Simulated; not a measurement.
ScF3: how the free axis answers a strain

ScF3, Pm-3m, a = 4.030 Å. The structure is a COD entry; whether it is the stable form wasn't checked. The program: r2SCAN, PAW, 500 eV, Γ-centred 6×6×6 mesh on 4 atoms, Gaussian smearing 0.02 eV; no spin polarisation. Series: biaxial strain in the a-b plane, c and atoms relaxed; x is the strain in per cent. y is the change of c in per cent of 4.030 Å.

```tsv
x (%)	y (%)
-3.0	?
-2.0	0.30
-1.0	0.15
0.0	0.00
1.0	-0.15
2.0	-0.28
3.0	-0.41
```

Problem. Fit y = c1 x + c2 x² to the other rows, say what c1 measures, and predict the missing y.

Solution. Least squares on the rows shown. y = −0.1455 x + 0.002775 x². With no stress along c, c1 = −2C12/C11 = -0.145. At x = -3.0 the fit asked for gives 0.46 %. The run gave 0.46 %, the same to the digits shown.

Time and hardware: 14 of the runs behind this (inputs of 4 atoms) needed 7.1 to 39 s of wall time each (median 15 s), on one thread of Arm Neoverse N1 or Arm Neoverse V1. The hosts were shared with other jobs. The program was a development build.
